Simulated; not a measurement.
Runs of the program on SnS2 (Berndtite-2T). The structure is trigonal, space group P-3m1 (No. 164). The conventional cell has a = 3.639 Å, b = 3.639 Å, c = 5.868 Å, α = 90.00°, β = 90.00°, γ = 120.00°. Around Sn (site symmetry -3m) lie 6 S at 2.56 Å. S (site symmetry 3m) has 3 Sn at 2.56 Å as nearest neighbours.

```csv
task,level,cell,k mesh,cutoff (eV),smearing,points for each segment of the path,gap on the mesh (eV),pressure (GPa),relaxed volume (Å³/atom)
band structure,r2SCAN,as given,8 × 8 × 5,500,fermi-dirac 0.05 eV,14,1.78,(b),-
relaxation of cell and atoms,PBEsol,relaxed,8 × 8 × 5,420,fermi-dirac 0.05 eV,-,1.45,0.0,23.33
relaxation of cell and atoms,RPBE+D4,relaxed,8 × 8 × 5,420,fermi-dirac 0.05 eV,-,1.30,0.0,(a)
phonons,LDA,as given,7 × 7 × 4,420,fixed,-,1.27,-,-
```

Alike in all rows: potentials or basis built-in PAW; no spin polarisation.

Task: Estimate the missing entries.

Result: (a) 21.71; (b) 2.1.

Caveats: spin-orbit coupling is left out, which moves the levels of the heavy elements; the PAW data sets come from PBE, with cores solved anew for the run's functional, which leaves a small shift of forces and pressure; odd divisions of the mesh miss points on the zone boundary, where band edges often lie, so the gap on the mesh can be too wide (some runs); the plane-wave basis is chosen anew once the cell has moved, so the energies of steps on either side of that aren't comparable (some runs); this functional lacks dispersion, which binds the layers, so the pressure and a relaxed spacing across them are unreliable (some runs).

A k mesh can miss the band edges, and the runs leave out spin-orbit coupling on Sn.

Runs at the PBE level aren't shown here.

Wall time of the runs: PBEsol cell relaxation (3 atoms), 5.2 s; r2SCAN band structure (3 atoms), 5.4 s; RPBE+D4 cell relaxation (3 atoms), 7 s; LDA phonon run, 89 s. They ran on 2 threads of Arm Neoverse V1 or Intel Xeon 6975P-C (Granite Rapids). Launch command: `dft run input.yaml --threads 2 --pin off --max-ram 5120MiB --backend cpu --events-out ev --progress --plain --runs-dir out`. The times give a sense of scale, and aren't a controlled comparison. The hosts were shared, so the times are rough. The program was a development build.
